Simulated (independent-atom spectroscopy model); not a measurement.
## Si₂NiP₃: calculated X-ray and electron spectroscopy data

Density 3.365 g/cm³ (from a DFT-relaxed cell); formula mass 208 g/mol; mass fractions Si 27.0 %, Ni 28.2 %, P 44.7 %.

**Electron mean free paths.** Calculated: TPP-2M for λ, Dirac partial waves of free atoms for elastic scattering, and the effective attenuation length L = λ(1 − 0.738 ω), ω being the single-scattering albedo. The TPP-2M gap parameter is set to 0, which shortens the paths if the solid is an insulator. Both formulas are extrapolated above 2 keV.

TPP-2M valence count per formula unit: 33; free-electron plasmon energy 21.1 eV.

```
energy (eV)  inelastic λ (nm)  elastic (nm)  transport (nm)  albedo  attenuation length (nm)
        100             0.529         0.323           0.737   0.418                    0.366
        200             0.720         0.455            1.35   0.348                    0.535
        313             0.943         0.580            2.20   0.300                    0.734
        451              1.20         0.719            3.43   0.260                    0.974
        500              1.30         0.764            3.89   0.250                     1.06
       1200              2.49          1.35            13.0   0.161                     2.20
       1400              2.81          1.49            16.3   0.147                     2.51
       5000              7.95          3.85             120   0.062                     7.58
```

**Photoelectron survey.** Simulated without chemical shifts from Dirac-Slater cross sections, dipole angular factors and TPP-2M paths; analyser transmission is flat. The TPP-2M gap parameter is set to 0, which shortens the paths if the solid is an insulator. The tabulated P 2p energy lies about 5 eV above that of elemental phosphorus, near the values of phosphates. At this photon energy non-dipole terms are ignored and TPP-2M is extrapolated. Listed are full shells bound by more than 14 eV, with kinetic energy above 150 eV and area above 1 % of the strongest (a doublet is listed only if both partners pass the cuts on binding and kinetic energy, and then whole if its stronger partner passes 1 %); Auger lines and the 2s levels of N, O and F are left out, and shallow levels are bands in real solids.

Conditions: photon energy 2984.3 eV, 45° between source and analyser.

```csv
binding energy (eV),assignment,relative intensity
16.2,P 3s,1.5
66.2,Ni 3p3/2,5.7
68.0,Ni 3p1/2,3.0
99.2,Si 2p3/2,2.8
99.8,Si 2p1/2,1.4
110.8,Ni 3s,4.9
135.3,P 2p3/2,6.2
136.2,P 2p1/2,3.2
149.7,Si 2s,7.9
189.3,P 2s,15.1
852.7,Ni 2p3/2,37.9
870.0,Ni 2p1/2,19.9
1008.6,Ni 2s,23.9
1839.0,Si 1s,67.3
2145.5,P 1s,100.0
```

**X-ray optical constants.** Calculated from Henke scattering factors for independent atoms, n = 1 − δ + iβ; rough below about 100 eV and near edges. The attenuation length counts photoabsorption alone, and no critical angle is given where β exceeds 0.3 δ.

```
hν (eV)          δ          β  attenuation length (μm)  critical angle (°)
  91.84  1.459e-02  1.009e-02                    0.106                   –
    264  6.862e-03  4.743e-03                   0.0788                   –
  524.9  2.147e-03  5.496e-04                    0.342                3.75
   1740  1.971e-04  2.108e-05                     2.69                1.14
   3620  5.246e-05  5.401e-06                     5.05               0.587
   6360  1.687e-05  6.408e-07                     24.2               0.333
 6403.8  1.664e-05  6.241e-07                     24.7               0.331
 6930.3  1.415e-05  4.602e-07                     30.9               0.305
   7340  1.257e-05  3.686e-07                     36.5               0.287
 8047.8  1.032e-05  2.577e-07                     47.6               0.260
22162.9  1.391e-06  1.354e-08                      329              0.0956
```

The total electron density is 0.985 per Å³.

**Core-loss edges.** Calculated core-loss signals from Born partial cross sections, each subshell integrated from its own tabulated edge; fine structure, white lines and giant resonances are missing. The tabulated P 2p energy lies about 5 eV above that of elemental phosphorus, near the values of phosphates. Listed are K, p, d and f edges from 35 to 3200 eV; where a pair is split by more than 0.35 of the window only the lower edge is given, and overlap of windows is ignored.

Conditions: 200 keV beam, collection semi-angle 10 mrad, window 50 eV.

| edge (eV) | assignment | relative intensity | cross section (b) |
| --- | --- | --- | --- |
| 66 | Ni M2,3 | 12.3 | 14100 |
| 99 | Si L2,3 | 96.3 | 54800 |
| 135 | P L2,3 | 100.0 | 38000 |
| 853 | Ni L2,3 | 0.66 | 748 |
| 1839 | Si K | 0.049 | 28.2 |
| 2146 | P K | 0.046 | 17.4 |
